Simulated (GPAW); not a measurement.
Runs of GPAW 26.7.0 on TiSe. Symmetry: P6_3/mmc, No. 194, hexagonal system. The conventional cell has a = 3.559 Å, b = 3.559 Å, c = 6.220 Å, α = 90.00°, β = 90.00°, γ = 120.00°. Se (site symmetry -6m2) is surrounded by 6 Ti at 2.58 Å. Ti (site symmetry -3m) has 6 Se at 2.58 Å as nearest neighbours. 

```tsv
task	level	potentials or basis	U	cell	k mesh	cutoff (eV)	maxiter	optimizer	fmax	max steps	convergence	gap on the mesh (eV)	pressure (GPa)	relaxed volume (Å³/atom)
relaxation of cell and atoms	PBEsol+D4	PAW data sets generated in the run's folder for this functional, pw	-	relaxed	6 × 6 × 3	600	150	BFGS	0.02 eV/Å	60	density=1e-05 forces=0.0001	none	0.1	(a)
relaxation of cell and atoms	PBEsol+D3(BJ)+ATM	PAW data sets generated in the run's folder for this functional, pw	-	relaxed	6 × 6 × 3	600	150	BFGS	0.02 eV/Å	60	density=1e-05 forces=0.0001	none	0.0	15.95
single point	PBE+U	GPAW PAW data sets (gpaw-data 1.2.1), pw	Ti d U = 6 eV	as given	7 × 7 × 4	500	120	-	-	-	default	none	10.8	-
relaxation of cell and atoms	PBEsol	PAW data sets generated in the run's folder for this functional, pw	-	relaxed	6 × 6 × 3	600	150	BFGS	0.02 eV/Å	60	density=1e-05 forces=0.0001	none	0.1	(b)
relaxation of cell and atoms	PBEsol+D3(BJ)	PAW data sets generated in the run's folder for this functional, pw	-	relaxed	6 × 6 × 3	600	150	BFGS	0.02 eV/Å	60	density=1e-05 forces=0.0001	none	0.0	15.83
relaxation of cell and atoms	PBEsol+D3	PAW data sets generated in the run's folder for this functional, pw	-	relaxed	6 × 6 × 3	600	150	BFGS	0.02 eV/Å	60	density=1e-05 forces=0.0001	none	-0.1	16.18
```

Alike in all rows: no spin polarisation; smearing fermi-dirac 0.05 eV.

Q: Estimate the missing entries.

A: (a) 16.24; (b) 16.50.

Caveats: the real-space grid changes only in steps as the cell moves (some runs); pairwise dispersion overbinds metals, which lowers pressure and volume (some runs); the cutoff is short for stress and forces, so pressures can be off by a GPa or more (some runs); U without spin polarisation on a metal has little footing (some runs).

A k mesh can miss the band edges, and the runs leave out spin-orbit coupling on Se.

A gap of «none» marks a metal or a gap under the smearing width.

Run times: 6 timed runs behind this (inputs of 4 atoms) took 60 s to 4.8 min of wall time each (median 3.2 min), on one thread of Arm Neoverse V1. For example: PBE+U single point, 60 s; PBEsol+D3 cell relaxation, 2.8 min; PBEsol cell relaxation, 3.1 min; PBEsol+D3(BJ) cell relaxation, 3.6 min; PBEsol+D4 cell relaxation, 4.8 min. This isn't a like-for-like benchmark. The hosts were shared with other jobs.
